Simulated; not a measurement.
LiO (Pm-3m) under compression and expansion

The reference geometry is a structure from the Materials Project; nothing is relaxed.

Functional, mesh and filling: PBE, 11×11×11 k mesh, Fermi–Dirac smearing of 0.05 eV. PAW means the program on its default frozen-core files; LAPW is all-electron LAPW. Site moments are integrated in spheres about the atoms, whose radii differ between the methods.

The reference run was typed so:

```yaml
crystal:
  lattice:
    - [2.538121, 0.0, 0.0]
    - [0.0, 2.538121, 0.0]
    - [0.0, 0.0, 2.538121]
  atoms:
    - { symbol: Li, position: [0.5, 0.5, 0.5] }
    - { symbol: O, position: [0.0, 0.0, 0.0], spin: 1.0 }
magnetization:
  spin_polarized: true
kpoints:
  mp_grid: { grid: [11, 11, 11] }
scf:
  occupations: { method: fermi_dirac, width: 0.05 }
  lower_state_search: "off"
hamiltonian:
  xc: pbe
  pseudopotentials: { kind: paw }
output:
  forces: true
  stress: true
  eigenvalues: true
  populations: true
```

Command: `dft run input.yaml --threads 1 --pin off --max-ram 3072MiB --backend cpu --events-out ev --progress --plain --runs-dir out`

The input for «volume scaled by 1.06» by LAPW differs from it in these lines, output keys apart:

```diff
-    - [2.538121, 0.0, 0.0]
-    - [0.0, 2.538121, 0.0]
-    - [0.0, 0.0, 2.538121]
+    - [2.5879007165, 0.0, 0.0]
+    - [0.0, 2.5879007165, 0.0]
+    - [0.0, 0.0, 2.5879007165]
-  pseudopotentials: { kind: paw }
+  pseudopotentials: { kind: all_electron, lapw: { basis_error: 0.001 } }
```

The cell shown is scaled evenly to other volumes, and every spin-polarised run starts from the same moments.

```tsv
V/V₀	Å³/atom	M PAW (μB/cell)	M LAPW (μB/cell)	largest site moment, PAW (μB)	P PAW (GPa)	P LAPW (GPa)	F − F(unpolarised), PAW (meV/atom)
0.7	5.72	0.22	0.25	0.21	50.9	50.7	0
0.76	6.21	0.54	0.55	0.51	32.6	32.4	-3
0.82	6.70	0.87	–	0.83	?	–	-12
0.88	7.19	0.95	–	0.90	?	–	-24
0.94	7.68	0.98	–	0.95	?	–	-36
1	8.18	1.00	1.00	0.97	-0.9	-0.9	-48
1.06	8.67	1.00	1.00	0.97	-4.8	-4.8	-58
1.12	9.16	1.00	1.00	0.98	-7.7	-7.7	-67
1.2	9.81	1.00	1.00	0.99	-10.4	-10.4	-77
```

Task: Fill in "P PAW (GPa)" for the row "0.82".

Result: 21.2.

Task: What belongs in the row "0.88", column "P PAW (GPa)"?

Result: 11.6.

Task: What belongs in the row "0.94", column "P PAW (GPa)"?

Result: 4.5.

The moments survive down to the smallest volume, V/V₀ = 0.7 at 51 GPa, where the largest is 0.21 μB. Between V/V₀ = 0.82 and 0.76 the largest moment drops from 0.83 to 0.51 μB.

Task: How fast does the largest site moment change with volume about V₀?

Result: d ln m/d ln V ≈ ln(0.974/0.946)/ln(1.06/0.94) = 0.24. A value this small marks a localised or saturated moment.

Task: Fit a third-order Birch–Murnaghan equation to the PAW pressures of the magnetic runs between 0.85 and 1.11 V₀. What are the zero-pressure volume and bulk modulus, and what do the unpolarised runs give?

Result: V = 8.09 Å³/atom (0.989 V₀), B = 80 GPa, B′ = 3.8, with a worst miss of 0.02 GPa. The unpolarised pressures, 7.6, 0.6, -4.3, -7.9 GPa at V/V₀ = 0.88, 0.94, 1, 1.06, give 7.74 Å³/atom and 89 GPa, so the moments change the volume by +4.5 %. Cell shape and inner coordinates are held, so these aren't the relaxed crystal's values unless symmetry fixes them.

 The runs typed with the search for lower states off end where their start leads. None of this fixes the real material's magnetic order: only patterns that fit the cell were computed, at zero temperature, with a functional that can overstate moments.

Timing: 23 timed runs behind this (inputs of 2 atoms) took 0.68 to 15 s of wall time each (median 2.1 s), on one thread of Arm Neoverse V1. The hosts were shared with other jobs. The program was a development build.
